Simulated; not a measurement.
**Structure relaxation of GeMo3**

The calculation used an electronic-structure code, DFT PBE, scalar-relativistic, plane waves, PAW. Cutoff 420 eV, Γ-centred k mesh, Gaussian smearing, no spin polarisation in the final step.

A relaxed cell is given with its space group left out.

```
Ge Mo
1.0
     4.95905    0.00000    0.00000
     0.00000    4.95905    0.00000
     0.00000    0.00000    4.95905
Ge Mo
2 6
Cartesian
  0.0000 0.0000 0.0000
  2.4795 2.4795 2.4795
  1.2398 0.0000 2.4795
  3.7193 0.0000 2.4795
  0.0000 2.4795 1.2398
  0.0000 2.4795 3.7193
  2.4795 3.7193 0.0000
  2.4795 1.2398 0.0000
```

Energies over the elements count from the elements' standard structures at the same level, with no empirical corrections.

**Question.** What space group does it have?

**Answer.** Pm-3n (No. 223). Conventional cell: a = 4.959 Å. Ge has 12 Mo at 2.77 Å; Mo has 2 Mo at 2.48 Å, 4 Ge at 2.77 Å and 8 Mo at 3.04 Å.

**Question.** How far does it lie from the elements in energy?

**Answer.** -0.15 eV/atom.

**Question.** Is it a metal?

**Answer.** Yes, bands cross the Fermi level on the 8×8×8 mesh.

The final run used a 8×8×8 mesh on its 8-atom cell and 0.10 eV smearing. For metals, differences of a few meV/atom aren't resolved.

Cost: 2 runs of about 3.1 core-minutes in all, on Arm Neoverse N1 (shared hosts).